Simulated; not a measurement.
# CuO (Tenorite) (C2/c): a series of runs

One crystal, CuO (Tenorite), is run at these levels: r2SCAN+U, SVWN5; tasks: band structure, single point, equation of state.

All numbers are computed with an electronic-structure code; they aren't measurements. Logs are shortened: lines on timing, memory, paths and dates and some standing lists are left out, and cuts for length are marked.

### 1 The crystal as given

The structure is monoclinic, space group C2/c (No. 15). The conventional cell has a = 4.684 Å, b = 3.423 Å, c = 5.129 Å, α = 90.00°, β = 99.54°, γ = 90.00°. Around Cu (site symmetry -1) lie 4 O at 1.95 to 1.96 Å. O (site symmetry 2) is surrounded by 4 Cu at 1.95 to 1.96 Å.

### 2 Band structure, r2SCAN+U

File input.yaml:

```yaml
crystal:
  lattice:
    - [2.34185, -1.7113, 0.0]
    - [2.34185, 1.7113, 0.0]
    - [-0.8500274268, 0.0, 5.0578693947]
  atoms:
    - { symbol: Cu, position: [0.5, 0.0, 0.5] }
    - { symbol: Cu, position: [0.0, 0.5, 0.0] }
    - { symbol: O, position: [0.4184, 0.5816, 0.75] }
    - { symbol: O, position: [0.5816, 0.4184, 0.25] }
hamiltonian:
  xc: r2scan
  pseudopotentials: { kind: paw }
  hubbard: { sites: [{ species: Cu, l: d, u_eff: 4.5 }] }
kpoints:
  mp_grid: { grid: [10, 10, 5] }
  band_path:
    path:
      - [[0.0, 0.0, 0.0], [-0.5, -0.5, 0.0], [-0.5247847702, -0.5247847702, 0.3275098836], [-0.5, -0.5, 0.5], [-0.6335075857, -0.3664924143, 0.5]]
      - [[-0.3664924143, 0.3664924143, 0.5], [0.0, 0.0, 0.5], [-0.4752152298, -0.4752152298, 0.6724901164]]
      - [[-0.5, -0.5, 0.0], [-0.612731633, -0.387268367, 0.0]]
      - [[-0.387268367, 0.387268367, 0.0], [0.0, 0.0, 0.0], [-0.5, 0.0, 0.0]]
      - [[-0.5, 0.0, 0.5], [0.0, 0.0, 0.0]]
    npoints: 14
scf:
  occupations: { method: fermi_dirac, width: 0.05 }
  n_extra_bands: 10
output:
  forces: true
  stress: true
  eigenvalues: true
  fatbands: true
  write_density: true
  write_potential: true
  elf: true
  volumetric_format: npy
```

Potentials or basis: built-in PAW.

Command:

```sh
$ dft run input.yaml --threads 2 --pin off --max-ram 5120MiB --backend cpu --events-out ev --progress --plain --runs-dir out
```

The program printed:

```text
Warning: RAYON_NUM_THREADS=2 ignored (pool sized by the plan → 2); use --threads N
Cu: projections on atomic orbitals take those of the free atom [Ne] 3s2 3p6 3d10 4s1, of charge +0.00 (hamiltonian.pseudopotentials.projection_atoms); the dataset's partial waves leave at most 2.0e-6 of an orbital's norm unspanned inside its sphere
O: projections on atomic orbitals take those of the free atom [He] 2s2 2p4, of charge +0.00 (hamiltonian.pseudopotentials.projection_atoms); the dataset's partial waves leave at most 1.9e-8 of an orbital's norm unspanned inside its sphere
scf.n_extra_bands = 10 over 25 filled bands (N_el = 50.0): the run solves 35 bands
Engine: dft, aarch64-unknown-linux-gnu
Pseudopotentials: kind: paw
Pseudopotential: Cu, paw, valence charge 19, recommended cutoff 500 eV (meta_gga), Cu.paw
Pseudopotential: O, paw, valence charge 6, recommended cutoff 500 eV (meta_gga), O.paw
Functional definition: r2SCAN
  parameter k0 = 0.174
  parameter k1 = 0.065
  parameter a1 = 4.9479
  exchange = r2scan_x(k0 = k0, k1 = k1, a1 = a1)
  correlation = r2scan_c
Crystal: 4 atoms, lattice volume = 40.540 Å³
Basis set: ecut = 500 eV, 1031 PW (Γ), exchange–correlation on 96×96×160 points (64 copies of the dense FFT grid, shifted against one another)
Bands: 35, of which v1, the nominal top of the filled ones, is band 25 counted from 1 (24 counted from 0)
Symmetry: 4 space group operations
Space group: C2/c (ITA 15), of the structure as read, at distance tolerance 3.4e-5 Å
k-points: 141 of 500
Non-local potential: Cu, projectors of the file, l = 0: 3, l = 1: 2, l = 2: 3, l = 3: 1
Non-local potential: O, projectors of the file, l = 0: 2, l = 1: 2, l = 2: 1
PAW form: soft (Blöchl's): semilocal exchange-correlation on the pseudo side does not see the compensation charge
PAW frozen core: Cu, regenerated for the run's functional (the file was generated under x = pbe(κ = 0.804, μ = 0.2195149727645171), c = pbe(β = 0.06672455060314922))
PAW frozen core: O, regenerated for the run's functional (the file was generated under x = pbe(κ = 0.804, μ = 0.2195149727645171), c = pbe(β = 0.06672455060314922))
PAW one-centre angular grid: Cu, 590 points (default); XC on 160 Gauss nodes
PAW one-centre angular grid: O, 302 points (default); XC on 160 Gauss nodes
Initial density: superposition of atomic densities (chi_scale 0.1, normalization cell, long waves of neutral atoms under a Hubbard term (reshape's long-wave potential 0.00 eV rms, cloud 1.98 Å wide))
Initial wavefunctions: pseudopotential atomic-orbital guess
Functional: x = r2scan, c = r2scan; τ floored in thin density (d = 2e-4 eV/Å³)
SCF iter   1: F=—  HF=-14394.829834 eV  |F-HF|=—  |Δ(HF+E_count)|=         —  Δρ=9.27e-2  dr2=2.18e0  dr2_τ=1.30e-2  ethr=3.10e-3  ⟨swp⟩=5.1  Hψ=18346  notcnv=0  defer=57
preconditioner: auto → Kerker (q_TF=auto, 2.825 Å⁻¹)  [metal: Δε(μ)=0.016 eV  Ē_g=18.092 eV  σ=0.050 eV  W_gap=0.08  n_scr=20 (ndim 8)  ℏωp=34.0 eV  f_vac=0.000  D(μ)=1.83/eV (n_scr^D=20)]
SCF iter   2: F=—  HF=-14394.970747 eV  |F-HF|=—  |Δ(HF+E_count)|=   1.41e-1  Δρ=6.50e-2  dr2=7.66e-1  dr2_τ=6.95e-2  ethr=3.10e-3  ⟨swp⟩=2.7  Hψ=9730  notcnv=0  defer=457
SCF iter   3: F=—  HF=-14394.967525 eV  |F-HF|=—  |Δ(HF+E_count)|=   3.22e-3  Δρ=2.58e-2  dr2=8.18e-2  dr2_τ=6.04e-3  ethr=1.53e-3  ⟨swp⟩=2.0  Hψ=8793  notcnv=0  defer=457
SCF iter   4: F=—  HF=-14395.157549 eV  |F-HF|=—  |Δ(HF+E_count)|=   1.90e-1  Δρ=1.94e-2  dr2=6.79e-2  dr2_τ=2.35e-3  ethr=1.64e-4  ⟨swp⟩=2.0  Hψ=7826  notcnv=0  defer=457
SCF iter   5: F=—  HF=-14395.182208 eV  |F-HF|=—  |Δ(HF+E_count)|=   2.47e-2  Δρ=2.38e-3  dr2=2.27e-3  dr2_τ=4.87e-4  ethr=1.36e-4  ⟨swp⟩=2.0  Hψ=8204  notcnv=0  defer=457
SCF iter   6: F=—  HF=-14395.182739 eV  |F-HF|=—  |Δ(HF+E_count)|=   5.31e-4  Δρ=1.51e-3  dr2=3.66e-4  dr2_τ=3.94e-5  ethr=4.55e-6  ⟨swp⟩=2.0  Hψ=7419  notcnv=0  defer=457
SCF iter   7: F=—  HF=-14395.183083 eV  |F-HF|=—  |Δ(HF+E_count)|=   3.45e-4  Δρ=4.59e-4  dr2=4.07e-5  dr2_τ=3.56e-6  ethr=7.32e-7  ⟨swp⟩=2.0  Hψ=8012  notcnv=0  defer=457
SCF iter   8: F=—  HF=-14395.183107 eV  |F-HF|=—  |Δ(HF+E_count)|=   2.39e-5  Δρ=8.59e-5  dr2=3.04e-6  dr2_τ=1.56e-7  ethr=8.15e-8  ⟨swp⟩=2.0  Hψ=6542  notcnv=0  defer=457
SCF iter   9: F=—  HF=-14395.183108 eV  |F-HF|=—  |Δ(HF+E_count)|=   8.87e-7  Δρ=2.31e-5  dr2=1.70e-7  dr2_τ=1.02e-8  ethr=6.07e-9  ⟨swp⟩=2.0  Hψ=6718  notcnv=0  defer=457
SCF iter  10: F=-14395.183108 eV  HF=-14395.183108 eV  |F-HF|=2.29e-10  |Δ(HF+E_count)|=   2.52e-8  Δρ=4.28e-6  dr2=6.49e-9  dr2_τ=1.62e-10  ethr=2.00e-10  ⟨swp⟩=11.2  Hψ=30889  notcnv=0
SCF 1 converged in 10 iterations: F = -14395.183108 eV  dr2 = 6.49e-9
NSCF: frozen V_eff on 145 k-points
SCF converged after 10 iterations
Free energy (F): -14395.183108 eV
Harris-Foulkes:  -14395.183108 eV  (|F-HF|=2.29e-10)
Internal energy: -14395.166389 eV  (E = F + TS)
E sigma→0 (E₀):  -14395.174748 eV
Entropy (-TS):   -0.016719 eV (-4.180 meV/atom)
Fermi energy:    11.530631 eV
--- Per-component energies (eV) ---
  E_band       = -945.877500
  E_kinetic    = 945.459970
  E_local      = -9704.931942  (includes V_loc(G=0)·N_el)
  E_nonlocal   = 897.364481
  E_hartree    = 4222.369038
  E_xc         = -310.892620
  E_vxc        = -454.406934  (∫ρ·V_xc dr)
  E_hubbard    = 1.864392  (on-site DFT+U / exact-exchange correction)
  E_vhub       = -38.960172  (the Hubbard potential's part of the band-sum identity)
  E_paw        = -3681.408105  (= ΣΔE_a)
  E_vpaw       = -1065.451528  (= ΣTr[D̂ρ^β])
  E_aug_tail   = 0.002428  (compensation charges beyond the density's cutoff)
  E_vtau       = 30.313710  (kinetic-family band-sum trace: ∫τ·v_τ [+ j·A + Jᵃ·Aᵃ] dr)
  E_ewald      = -6764.327933
  E_core_change = -0.666098  (= ΣΔE_core)
  E_smearing   = -0.016719  (= −TS)
  E_closure    = 0.000000  (closes the sum)
  Σ components = -14395.183108   (vs F -14395.183108, Δ=0.00e0)
--- Forces (eV/Å), atoms counted from 1 ---
  atom   1  Cu     0.00000000     0.00000000     0.00000000
  atom   2  Cu     0.00000000     0.00000000     0.00000000
  atom   3  O     -0.00000000    -0.17564500     0.00000000
  atom   4  O      0.00000000     0.17564500    -0.00000000
  max |Σ_I F_I| component: 2.78e-17 eV/Å
--- Stress (GPa, compression-positive) ---
        0.633714      -0.000000      -0.926949
       -0.000000       1.442858       0.000000
       -0.926939       0.000000      -0.248715
  P = ⅓ Tr σ = 0.6093 GPa (6.093 kbar)
--- Band table (eV; the first three rows and the last of 141) ---
  k-point 0: bands = ["-104.0165", "-104.0157", "-59.9874", "-59.9869", "-59.9839", "-59.9745", "-59.5946", "-59.5941", "-9.2582", "-7.9483", "3.0806", "5.5626", "5.8030", "6.8374", "7.0965", "7.2344", "7.4051", "7.7460", "7.8378", "7.9951", "8.5190", "8.5613", "8.8051", "9.0004", "11.7360", "12.5509", "13.8709", "18.5383", "20.6793", "26.0730", "28.4217", "29.0926", "29.4523", "29.8241", "30.9646"]
[... 3 lines left out ...]
Occupation matrices written to <dir>
```

bands.tsv:

```text
# k_distance	band_0	band_1	band_2	band_3	band_4	band_5	band_6	band_7	band_8	band_9	band_10	band_11	band_12	band_13	band_14	band_15	band_16	band_17	band_18	band_19	band_20	band_21	band_22	band_23	band_24	band_25	band_26	band_27	band_28	band_29	band_30	band_31	band_32	band_33	band_34
[... 170 lines left out ...]
9.330970	-115.547159	-115.546316	-71.518028	-71.517528	-71.514536	-71.505128	-71.125227	-71.124725	-20.788794	-19.478906	-8.450014	-5.968072	-5.727630	-4.693273	-4.434180	-4.296229	-4.125509	-3.784676	-3.692818	-3.535542	-3.011605	-2.969322	-2.725547	-2.530277	0.205330	1.020297	2.340248	7.007637	9.148642	14.542328	16.891039	17.561991	17.921690	18.293421	19.434011
```

Run time: 26 s. Hardware: 2 threads of Arm Neoverse V1, shared host; peak memory 0.67 GiB.

What came out:

```
Free energy            : -14395.1831 eV
Pressure               : 0.6 GPa
Largest force          : 0.176 eV/Å
Band gap on the k mesh : none (metal or under the smearing width)
```

Forces on the atoms (eV/Å):
```
Cu   0.000  0.000  0.000
Cu   0.000  0.000  0.000
O    0.000 -0.176  0.000
O    0.000  0.176  0.000
```

Stress tensor (GPa, compression positive):
```
 0.63  0.00 -0.93
 0.00  1.44  0.00
-0.93  0.00 -0.25
```

Levels at the corners of the path, in eV from the Fermi level:
```csv
point,band 22,band 23,band 24,band 25,band 26,band 27,band 28,band 29
Γ,-2.97,-2.73,-2.53,0.21,1.02,2.34,7.01,9.15
Y,-3.53,-2.21,-2.07,-1.07,1.18,4.25,8.16,9.53
F,-2.67,-2.36,-1.93,-0.84,0.24,5.16,7.13,9.78
L,-2.66,-2.08,-2.08,-0.42,-0.42,6.15,6.15,10.12
I,-2.78,-2.39,-2.39,-0.33,-0.33,6.78,6.78,10.21
I1,-2.78,-2.39,-2.39,-0.33,-0.33,6.78,6.78,10.21
Z,-3.15,-2.04,-2.04,0.32,0.32,4.68,4.68,12.81
F1,-2.67,-2.36,-1.93,-0.84,0.24,5.16,7.13,9.78
Y,-3.53,-2.21,-2.07,-1.07,1.18,4.25,8.16,9.53
X1,-3.09,-2.28,-2.08,-1.51,1.00,5.74,8.20,8.78
X,-3.09,-2.28,-2.08,-1.51,1.00,5.74,8.20,8.78
Γ,-2.97,-2.73,-2.53,0.21,1.02,2.34,7.01,9.15
N,-2.60,-2.37,-2.02,0.08,0.33,5.81,7.32,7.89
M,-2.99,-2.74,-2.62,-0.21,0.79,6.02,7.51,9.08
Γ,-2.97,-2.73,-2.53,0.21,1.02,2.34,7.01,9.15
```

Eigenvalues of the final occupation matrices:
```tsv
site	spin	trace	eigenvalues
site 1	1	4.74	0.78 0.98 0.99 1.00 1.00
site 2	1	4.74	0.78 0.98 0.99 1.00 1.00
```

Caveat: the run has no spin polarisation; U without spin polarisation on a metal has little footing; the PAW data sets come from PBE, with cores solved anew for the run's functional, which leaves a small shift of forces and pressure.

### 3 Single point, SVWN5, 9.53 Å³/atom (volume scaled by 0.94)

File input.yaml:

```yaml
crystal:
  lattice:
    - [2.2940437287, -1.6763657078, 0.0]
    - [2.2940437287, 1.6763657078, 0.0]
    - [-0.8326750593, 0.0, 4.9546185987]
  atoms:
    - { symbol: Cu, position: [0.5, 0.0, 0.5] }
    - { symbol: Cu, position: [0.0, 0.5, 0.0] }
    - { symbol: O, position: [0.4184, 0.5816, 0.75] }
    - { symbol: O, position: [0.5816, 0.4184, 0.25] }
hamiltonian:
  xc: { exchange: slater, correlation: vwn5 }
  pseudopotentials: { kind: paw }
kpoints:
  mp_grid: { grid: [10, 10, 5] }
scf:
  occupations: { method: fermi_dirac, width: 0.05 }
output:
  forces: true
  stress: true
  eigenvalues: true
```

Potentials or basis: built-in PAW.

Command:

```sh
$ dft run input.yaml --threads 2 --pin off --max-ram 5120MiB --backend cpu --events-out ev --progress --plain --runs-dir out
```

Wall time 4.5 s (2 threads of Arm Neoverse V1, shared host); peak memory 0.39 GiB.

Results (log left out):

- Free energy: -14220.0000 eV
- Pressure: 1.9 GPa
- Largest force: 0.275 eV/Å
- Band gap on the k mesh: none (metal or under the smearing width)

Caveat: the pressure holds a Pulay correction of +1.0 GPa for the finite cutoff; the run has no spin polarisation; semilocal functionals often make such compounds metallic where correlation or magnetic order opens a gap, which also shifts bond lengths; the PAW data sets come from PBE, with cores solved anew for the run's functional, which leaves a small shift of forces and pressure.

### 4 Single point, SVWN5, 9.73 Å³/atom (volume scaled by 0.96)

Edit input.yaml of step 3 so:

```diff
@@ -2,5 +2,5 @@
   lattice:
-    - [2.2940437287, -1.6763657078, 0.0]
-    - [2.2940437287, 1.6763657078, 0.0]
-    - [-0.8326750593, 0.0, 4.9546185987]
+    - [2.3101994985, -1.6881714891, 0.0]
+    - [2.3101994985, 1.6881714891, 0.0]
+    - [-0.8385391614, 0.0, 4.9895114286]
   atoms:
@@ -21 +21,5 @@
   eigenvalues: true
+  write_density: true
+  write_potential: true
+  elf: true
+  volumetric_format: npy
```

Command:

```sh
$ dft run input.yaml --threads 2 --pin off --max-ram 5120MiB --backend cpu --events-out ev --progress --plain --runs-dir out
```

Run time: 6.3 s. Hardware: 2 threads of Arm Neoverse V1, shared host; peak memory 0.4 GiB.

Results (log left out):

- Free energy: -14219.9986 eV
- Pressure: -2.4 GPa
- Largest force: 0.347 eV/Å
- Band gap on the k mesh: none (metal or under the smearing width)

Caveat: the pressure holds a Pulay correction of +1.0 GPa for the finite cutoff; the run has no spin polarisation; semilocal functionals often make such compounds metallic where correlation or magnetic order opens a gap, which also shifts bond lengths; the PAW data sets come from PBE, with cores solved anew for the run's functional, which leaves a small shift of forces and pressure.

### 5 Single point, SVWN5, 9.93 Å³/atom (volume scaled by 0.98)

Edit input.yaml of step 4 so:

```diff
@@ -2,5 +2,5 @@
   lattice:
-    - [2.3101994985, -1.6881714891, 0.0]
-    - [2.3101994985, 1.6881714891, 0.0]
-    - [-0.8385391614, 0.0, 4.9895114286]
+    - [2.3261324123, -1.699814419, 0.0]
+    - [2.3261324123, 1.699814419, 0.0]
+    - [-0.8443223728, 0.0, 5.0239229397]
   atoms:
@@ -21,5 +21 @@
   eigenvalues: true
-  write_density: true
-  write_potential: true
-  elf: true
-  volumetric_format: npy
```

Command:

```sh
$ dft run input.yaml --threads 2 --pin off --max-ram 5120MiB --backend cpu --events-out ev --progress --plain --runs-dir out
```

Wall time 4.7 s (2 threads of Arm Neoverse V1, shared host); peak memory 0.39 GiB.

Results (log left out):

```yaml
Free_energy: -14219.9764 eV
Pressure: -6.3 GPa
Largest_force: 0.414 eV/Å
Band_gap_on_the_k_mesh: none (metal or under the smearing width)
```

Caveat: the pressure holds a Pulay correction of +1.0 GPa for the finite cutoff; the run has no spin polarisation; semilocal functionals often make such compounds metallic where correlation or magnetic order opens a gap, which also shifts bond lengths; the PAW data sets come from PBE, with cores solved anew for the run's functional, which leaves a small shift of forces and pressure.

### 6 Single point, SVWN5, 10.13 Å³/atom

Edit input.yaml of step 5 so:

```diff
@@ -2,5 +2,5 @@
   lattice:
-    - [2.3261324123, -1.699814419, 0.0]
-    - [2.3261324123, 1.699814419, 0.0]
-    - [-0.8443223728, 0.0, 5.0239229397]
+    - [2.34185, -1.7113, 0.0]
+    - [2.34185, 1.7113, 0.0]
+    - [-0.8500274268, 0.0, 5.0578693947]
   atoms:
```

Potentials or basis: built-in PAW.

Command:

```sh
$ dft run input.yaml --threads 2 --pin off --max-ram 5120MiB --backend cpu --events-out ev --progress --plain --runs-dir out
```

It took 4.7 s on 2 threads of Arm Neoverse V1, shared host; peak memory 0.4 GiB.

It converged, with:

```
Free energy            : -14219.9357 eV
Pressure               : -9.7 GPa
Largest force          : 0.474 eV/Å
Band gap on the k mesh : none (metal or under the smearing width)
```

Caveat: the pressure holds a Pulay correction of +0.9 GPa for the finite cutoff; the run has no spin polarisation; semilocal functionals often make such compounds metallic where correlation or magnetic order opens a gap, which also shifts bond lengths; the PAW data sets come from PBE, with cores solved anew for the run's functional, which leaves a small shift of forces and pressure.

### 7 Single point, SVWN5, 10.34 Å³/atom (volume scaled by 1.02)

Edit input.yaml of step 6 so:

```diff
@@ -2,5 +2,5 @@
   lattice:
-    - [2.34185, -1.7113, 0.0]
-    - [2.34185, 1.7113, 0.0]
-    - [-0.8500274268, 0.0, 5.0578693947]
+    - [2.3573593924, -1.7226334429, 0.0]
+    - [2.3573593924, 1.7226334429, 0.0]
+    - [-0.8556569116, 0.0, 5.0913661947]
   atoms:
```

Command:

```sh
$ dft run input.yaml --threads 2 --pin off --max-ram 5120MiB --backend cpu --events-out ev --progress --plain --runs-dir out
```

It took 4.8 s on 2 threads of Arm Neoverse V1, shared host; peak memory 0.4 GiB.

The run converged. Its results:

| Property | Result |
| --- | --- |
| Free energy | -14219.8787 eV |
| Pressure | -12.8 GPa |
| Largest force | 0.530 eV/Å |
| Band gap on the k mesh | none (metal or under the smearing width) |

Caveat: the pressure holds a Pulay correction of +0.9 GPa for the finite cutoff; the run has no spin polarisation; semilocal functionals often make such compounds metallic where correlation or magnetic order opens a gap, which also shifts bond lengths; the PAW data sets come from PBE, with cores solved anew for the run's functional, which leaves a small shift of forces and pressure.

### 8 Single point, SVWN5, 10.54 Å³/atom (volume scaled by 1.04)

Edit input.yaml of step 7 so:

```diff
@@ -2,5 +2,5 @@
   lattice:
-    - [2.3573593924, -1.7226334429, 0.0]
-    - [2.3573593924, 1.7226334429, 0.0]
-    - [-0.8556569116, 0.0, 5.0913661947]
+    - [2.3726673498, -1.7338196878, 0.0]
+    - [2.3726673498, 1.7338196878, 0.0]
+    - [-0.861213281, 0.0, 5.1244279405]
   atoms:
```

Command:

```sh
$ dft run input.yaml --threads 2 --pin off --max-ram 5120MiB --backend cpu --events-out ev --progress --plain --runs-dir out
```

It took 4.9 s on 2 threads of Arm Neoverse V1, shared host; peak memory 0.4 GiB.

It converged, with:

```
Free energy            : -14219.8072 eV
Pressure               : -15.5 GPa
Largest force          : 0.580 eV/Å
Band gap on the k mesh : none (metal or under the smearing width)
```

Caveat: the pressure holds a Pulay correction of +0.9 GPa for the finite cutoff; the run has no spin polarisation; semilocal functionals often make such compounds metallic where correlation or magnetic order opens a gap, which also shifts bond lengths; the PAW data sets come from PBE, with cores solved anew for the run's functional, which leaves a small shift of forces and pressure.

### 9 Single point, SVWN5, 10.74 Å³/atom (volume scaled by 1.06)

Edit input.yaml of step 8 so:

```diff
@@ -2,5 +2,5 @@
   lattice:
-    - [2.3726673498, -1.7338196878, 0.0]
-    - [2.3726673498, 1.7338196878, 0.0]
-    - [-0.861213281, 0.0, 5.1244279405]
+    - [2.3877802882, -1.744863423, 0.0]
+    - [2.3877802882, 1.744863423, 0.0]
+    - [-0.8666988638, 0.0, 5.157068489]
   atoms:
```

Potentials or basis: built-in PAW.

Command:

```sh
$ dft run input.yaml --threads 2 --pin off --max-ram 5120MiB --backend cpu --events-out ev --progress --plain --runs-dir out
```

Run time: 5 s. Hardware: 2 threads of Arm Neoverse V1, shared host; peak memory 0.4 GiB.

Results (log left out):

* Free energy: -14219.7229 eV
* Pressure: -17.8 GPa
* Largest force: 0.627 eV/Å
* Band gap on the k mesh: none (metal or under the smearing width)

Caveat: the pressure holds a Pulay correction of +0.9 GPa for the finite cutoff; the run has no spin polarisation; semilocal functionals often make such compounds metallic where correlation or magnetic order opens a gap, which also shifts bond lengths; the PAW data sets come from PBE, with cores solved anew for the run's functional, which leaves a small shift of forces and pressure.

### 10 Equation of state, SVWN5

Potentials or basis: built-in PAW.

This step only gathers the single runs of the series.

What came out:

| Property | Result |
| --- | --- |
| Equilibrium volume | 9.61 Å³/atom |
| Bulk modulus at fixed shape and positions | 209 GPa |
| Pressure derivative of the bulk modulus | 4.7 |

Energy against volume, from the lowest point:
```tsv
volume (Å³/atom)	energy (meV/atom)
9.527	0.00
9.730	0.33
9.932	5.90
10.135	16.06
10.338	30.31
10.540	48.18
10.743	69.26
```

Caveat: the cell was scaled at fixed shape and fractional positions, which overstates the stiffness of a crystal with free parameters, most of all of layers and chains; the run has no spin polarisation.
